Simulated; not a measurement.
Rb₂O₂ (Immm) from a database of computed structures, relaxed with r2SCAN. The symmetry is Immm (No. 71, orthorhombic); conventional cell a = 4.180 Å, b = 5.988 Å, c = 7.064 Å, 22.10 Å³ an atom. Around Rb lie 6 O at 2.81–2.88 Å; around O lie 1 O at 1.51 Å and 6 Rb at 2.81–2.88 Å.

```cif
data_structure
_symmetry_space_group_name_H-M 'Immm'
_symmetry_Int_Tables_number 71
_cell_length_a 4.1800
_cell_length_b 5.9879
_cell_length_c 7.0639
_cell_angle_alpha 90.000
_cell_angle_beta 90.000
_cell_angle_gamma 90.000
_cell_volume 176.81
loop_
_atom_site_label
_atom_site_type_symbol
_atom_site_symmetry_multiplicity
_atom_site_Wyckoff_symbol
_atom_site_fract_x
_atom_site_fract_y
_atom_site_fract_z
_atom_site_occupancy
Rb1 Rb 4 i 0.00000 0.00000 0.25622 1
O1 O 4 g 0.50000 0.12573 0.50000 1
```

3 runs of the program on this cell differ in the functional (and in the settings that go with it). Levels are in eV from each run's valence top; v1 is the last filled band, c1 the first empty one.

Run A, mean stress 0.0 GPa (compression positive):
```
point     v5     v3     v1    c1    c2    c3
    Γ  -4.97  -4.00   0.00  4.25  5.77  6.82
    X  -4.82  -3.67  -0.21  5.07  6.97  6.99
   F₂  -4.87  -3.68  -0.41  5.36  7.01  7.75
   Y₀  -4.83  -3.69  -0.22  5.07  6.61  7.16
```

Run B, mean stress 0.0 GPa (compression positive):
```
point     v5     v3     v1    c1    c2    c3
    Γ  -5.22  -3.88   0.00  2.40  3.63  4.93
    X  -5.08  -3.58  -0.24  3.11  4.54  5.16
   F₂  -5.11  -3.61  -0.41  3.39  4.57  5.92
   Y₀  -5.09  -3.60  -0.25  3.11  4.35  5.32
```

Run C, mean stress 0.0 GPa (compression positive):
```
point     v5     v3     v1    c1    c2    c3
    Γ  -4.97  -3.99   0.00  3.49  4.99  6.04
    X  -4.82  -3.67  -0.21  4.30  6.18  6.21
   F₂  -4.87  -3.68  -0.41  4.59  6.21  6.97
   Y₀  -4.83  -3.68  -0.23  4.30  5.83  6.38
```

Q: Match the runs to r2SCAN, HSE06, PBE0.

A: A is PBE0, B is r2SCAN, C is HSE06. In order of the gap: r2SCAN 2.25, HSE06 3.39, PBE0 4.15 eV.

Spin-unpolarised throughout; all numbers are computed.

The program warns that its thresholds are loose for a hybrid's stress.

Wall time of the runs with 4 atoms in the input: PBE band structure, 7.2 s; r2SCAN single point, 13 s; PBE relaxation, 22 s; r2SCAN relaxation, 35 s; HSE06 single point, 4.5 min; PBE0 single point, 4.6 min. They ran on 2 threads of Intel Xeon Platinum 8488C (Sapphire Rapids). Launch command: `dft run input.yaml --threads 2 --pin off --max-ram 2211MiB --backend cpu --events-out ev --progress --plain --runs-dir out`. The times give a sense of scale, and aren't a controlled comparison. The hosts were shared with other jobs. The program was a development build.
